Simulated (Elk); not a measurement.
## Band table of TaRu, speed of light × 0.9

```xyz
2
Lattice="3.0530 0.0000 0.0000 0.0000 3.0530 0.0000 0.0000 0.0000 3.3890" Properties=species:S:1:pos:R:3 pbc="T T T"
Ta    1.5265    1.5265    1.6945
Ru    0.0000    0.0000    0.0000
```

The cell is entry 1523017 of the Crystallography Open Database, unrelaxed.

Computed with Elk 11.2.3 (with local patches); functional LDA, scalar-relativistic. Settings: a Γ-centred 10×10×9 k mesh, Fermi–Dirac smearing of 0.054 eV, R·Kmax = 7.5, lmax = 8, sphere radii Ta 2.55, Ru 2.37 bohr, no spin polarisation. Methods: all-electron APW+lo with Dirac cores.

This run: speed of light scaled by 0.9.

The speed of light is scaled for the sake of the experiment; factors under 1 make relativity stronger than in nature.

Spin–orbit coupling is left out of the bands (the Dirac cores keep it), which matters for the heavy atoms. Elk's basis wasn't converged run by run.

Path points, in fractions of the reciprocal vectors: Γ (0.000, 0.000, 0.000), X (0.000, 0.500, 0.000), M (0.500, 0.500, 0.000), Z (0.000, 0.000, 0.500), R (0.000, 0.500, 0.500), A (0.500, 0.500, 0.500). Levels in eV from the Fermi level; bands 9 to 27, counted from the lowest band of the run. The gap is zero.

```
# k(1/Å) point b9 b10 b11 b12 b13 b14 b15 b16 b17 b18 b19 b20 b21 b22 b23 b24 b25 b26 b27
0.000 Γ -18.81 -18.81 -18.81 -18.80 -18.79 -18.79 -18.79 -9.16 -5.86 -5.66 -2.36 -2.36 -1.50 0.45 1.84 4.46 4.58 4.58 6.34
0.257 - -18.81 -18.81 -18.81 -18.80 -18.80 -18.79 -18.79 -8.78 -5.64 -5.39 -2.44 -2.23 -1.62 0.48 1.64 2.93 3.51 4.31 7.95
0.515 - -18.82 -18.81 -18.81 -18.80 -18.80 -18.79 -18.79 -7.73 -5.08 -4.71 -2.57 -1.88 -1.82 -0.09 1.10 1.75 2.02 3.63 5.96
0.772 - -18.83 -18.82 -18.81 -18.80 -18.80 -18.79 -18.79 -6.29 -4.36 -4.12 -2.64 -1.98 -1.43 -1.25 -0.18 0.91 1.79 2.87 5.21
1.029 X -18.83 -18.82 -18.81 -18.80 -18.80 -18.78 -18.78 -5.21 -4.53 -3.58 -2.62 -2.03 -2.03 -1.20 -0.66 0.51 1.53 2.53 5.52
1.286 - -18.83 -18.82 -18.81 -18.80 -18.80 -18.79 -18.78 -5.21 -4.53 -3.56 -3.00 -2.62 -2.45 -0.70 0.58 0.83 1.83 2.96 5.57
1.544 - -18.82 -18.81 -18.81 -18.80 -18.80 -18.79 -18.78 -5.58 -5.10 -3.74 -3.59 -2.63 -1.73 0.72 0.88 2.28 2.60 3.80 5.62
1.801 - -18.82 -18.82 -18.80 -18.80 -18.80 -18.80 -18.78 -6.04 -5.68 -4.34 -4.31 -1.03 0.06 0.88 2.11 2.40 4.12 4.51 5.46
2.058 M -18.82 -18.82 -18.80 -18.80 -18.80 -18.80 -18.78 -6.23 -5.90 -4.57 -4.57 0.23 1.10 1.20 1.20 3.02 4.76 4.76 5.23
2.301 - -18.82 -18.82 -18.80 -18.80 -18.80 -18.80 -18.78 -6.10 -5.69 -4.44 -4.27 -0.85 -0.10 1.26 1.71 2.58 4.02 4.73 5.54
2.543 - -18.82 -18.81 -18.80 -18.80 -18.80 -18.80 -18.78 -6.04 -5.12 -4.07 -3.43 -2.35 -1.65 0.58 1.67 1.92 2.49 4.65 6.56
2.786 - -18.81 -18.81 -18.81 -18.80 -18.80 -18.80 -18.79 -6.71 -4.77 -3.71 -3.56 -2.28 -2.26 0.39 1.14 1.22 1.55 4.59 7.80
3.028 - -18.81 -18.81 -18.80 -18.80 -18.80 -18.80 -18.79 -7.89 -5.14 -4.76 -2.99 -1.96 -1.75 0.81 1.19 1.27 1.80 4.54 8.70
3.271 - -18.81 -18.81 -18.81 -18.80 -18.80 -18.80 -18.79 -8.82 -5.65 -5.43 -2.54 -2.15 -1.61 0.54 1.64 2.93 3.50 4.56 8.09
3.513 Γ -18.81 -18.81 -18.81 -18.80 -18.79 -18.79 -18.79 -9.16 -5.86 -5.66 -2.36 -2.36 -1.50 0.45 1.84 4.46 4.58 4.58 6.34
3.745 - -18.81 -18.81 -18.81 -18.80 -18.79 -18.79 -18.79 -8.86 -5.66 -5.51 -2.33 -2.33 -1.41 0.10 1.76 3.76 3.76 4.28 5.46
3.977 - -18.82 -18.81 -18.81 -18.81 -18.79 -18.79 -18.79 -8.00 -5.19 -5.08 -2.18 -2.18 -1.20 -0.78 1.38 2.37 2.37 3.84 3.96
4.209 - -18.83 -18.81 -18.81 -18.81 -18.80 -18.79 -18.79 -6.80 -4.87 -4.43 -1.97 -1.97 -1.84 -0.94 0.46 1.27 1.27 3.16 3.37
4.440 Z -18.83 -18.81 -18.81 -18.81 -18.80 -18.79 -18.79 -5.93 -5.04 -3.95 -2.48 -1.84 -1.84 -0.82 -0.05 0.83 0.83 2.96 3.17
4.646 - -18.83 -18.81 -18.81 -18.81 -18.80 -18.79 -18.79 -5.85 -4.99 -3.89 -2.74 -2.04 -1.41 -1.28 -0.36 1.25 1.50 3.08 3.32
4.852 - -18.83 -18.81 -18.80 -18.80 -18.80 -18.80 -18.79 -5.82 -5.10 -3.40 -2.52 -2.49 -2.25 -0.66 -0.41 1.80 2.63 3.41 3.68
5.058 - -18.82 -18.82 -18.80 -18.80 -18.80 -18.80 -18.79 -6.01 -5.44 -2.98 -2.92 -2.37 -1.53 -0.76 0.42 1.98 3.73 3.84 4.06
5.263 - -18.82 -18.82 -18.81 -18.80 -18.79 -18.79 -18.78 -6.23 -5.73 -3.35 -3.32 -1.13 -0.67 -0.23 1.00 1.52 4.22 4.33 4.55
5.469 R -18.82 -18.82 -18.81 -18.79 -18.79 -18.79 -18.78 -6.31 -5.84 -3.50 -3.45 -0.86 0.39 0.50 0.52 1.13 4.37 4.44 4.87
5.727 - -18.82 -18.82 -18.81 -18.80 -18.80 -18.79 -18.79 -5.93 -5.49 -3.60 -3.53 -0.79 -0.26 -0.22 0.53 1.42 4.37 5.35 5.62
5.984 - -18.82 -18.82 -18.80 -18.80 -18.80 -18.79 -18.78 -4.95 -4.52 -3.78 -3.67 -1.54 -1.32 -0.60 0.53 2.31 4.35 7.09 7.27
6.241 - -18.82 -18.81 -18.81 -18.81 -18.80 -18.79 -18.78 -3.92 -3.90 -3.67 -3.28 -2.62 -2.22 -0.42 0.43 3.50 4.56 7.30 7.83
6.498 A -18.82 -18.82 -18.81 -18.81 -18.79 -18.79 -18.77 -3.92 -3.47 -3.47 -3.21 -2.59 -2.59 -0.37 0.29 3.72 5.33 7.14 7.72
6.741 - -18.82 -18.81 -18.81 -18.81 -18.79 -18.79 -18.78 -3.92 -3.90 -3.48 -2.83 -2.77 -2.74 -0.42 0.47 3.63 4.50 6.83 7.78
6.983 - -18.82 -18.81 -18.81 -18.80 -18.80 -18.80 -18.79 -4.45 -3.99 -3.49 -3.17 -3.02 -2.48 -0.51 0.78 2.96 3.16 6.19 7.55
7.226 - -18.82 -18.81 -18.81 -18.80 -18.80 -18.80 -18.79 -4.96 -4.23 -3.54 -3.45 -3.02 -2.30 -0.49 1.00 1.42 2.77 5.62 5.76
7.468 - -18.82 -18.81 -18.80 -18.80 -18.80 -18.80 -18.80 -5.43 -4.61 -3.78 -3.26 -2.51 -2.19 -0.38 0.02 1.00 2.80 3.88 4.59
7.711 - -18.83 -18.81 -18.81 -18.81 -18.80 -18.79 -18.79 -5.80 -4.92 -3.91 -2.89 -1.98 -1.59 -1.15 -0.24 0.89 2.03 2.95 3.55
7.954 Z -18.83 -18.81 -18.81 -18.81 -18.80 -18.79 -18.79 -5.93 -5.04 -3.95 -2.48 -1.84 -1.84 -0.82 -0.05 0.83 0.83 2.96 3.17
```

The Elk run behind this (2 atoms in its input) took 41 s on one thread of Arm Neoverse V2. Command: `OMP_NUM_THREADS=1 elk`. The host was shared with other jobs.
